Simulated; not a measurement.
# RbLaS2: a single-point run

Wanted: a converged single-point run for RbLaS2, and a check of what comes out. The structure is shown as the input types it.

Method: Kohn-Sham DFT, with the functional, basis and potentials that each input names (as first typed).

## Step 1: The system as given

Symmetry: R-3m, No. 166, trigonal system. The conventional cell has a = 4.260 Å, b = 4.260 Å, c = 22.737 Å, α = 90.00°, β = 90.00°, γ = 120.00°. Around Rb (site symmetry -3m) lie 6 S at 3.34 Å. Around La (site symmetry -3m) lie 6 S at 2.89 Å. S (site symmetry 3m) is surrounded by 3 La at 2.89 Å and 3 Rb at 3.34 Å.

Coordinates:

```xyz
4
Lattice="2.1299 1.2297 7.5791 -2.1299 1.2297 7.5791 0.0000 -2.4595 7.5791" Properties=species:S:1:pos:R:3 pbc="T T T"
Rb    0.0000    0.0000    0.0000
La    0.0000    0.0000   11.3686
S     0.0000    0.0000    5.3137
S     0.0000    0.0000   17.4236
```

## Step 2: Input and run

File input.yaml:

```yaml
crystal:
  lattice:
    - [2.129949771, 1.2297270736, 7.5790972993]
    - [-2.129949771, 1.2297270736, 7.5790972993]
    - [0.0, -2.4594541472, 7.5790972993]
  atoms:
    - { symbol: Rb, position: [0.0, 0.0, 0.0] }
    - { symbol: La, position: [0.5, 0.5, 0.5] }
    - { symbol: S, position: [0.2337, 0.2337, 0.2337] }
    - { symbol: S, position: [0.7663, 0.7663, 0.7663] }
kpoints:
  mp_grid: { grid: [7, 7, 7] }
scf:
  occupations: { method: fermi_dirac, width: 0.01 }
  max_iter: 75
hamiltonian:
  xc: pbe
  pseudopotentials: { kind: paw }
  hubbard: { sites: [{ species: La, l: f, u_eff: 40.0 }] }
output:
  forces: true
  stress: true
  eigenvalues: true
  efg: { contact_densities: true }
```

Launch:

```
dft run input.yaml --threads 1 --pin off --max-ram 4096MiB --backend cpu --events-out ev --progress --plain --runs-dir out
```

Q: Will this input give a usable result? If not, why, and what should change?

This run ends as converged, with warnings (gradients without spin orbit). Convergence says nothing about whether the input makes sense.

The suspect setting: hamiltonian.hubbard.sites is [{species: La, l: f, u_eff: 40.0}]. A U of this value distorts the shell's occupations and the levels near the Fermi energy.

To check: delete hamiltonian.hubbard.sites.

Of two timed runs behind this (inputs of 4 atoms), the shorter took 8.7 s of wall time and the longer 15 s, on one thread of Intel Xeon at 2.7 GHz. The hosts were shared, so the times are rough. The program was a development build.
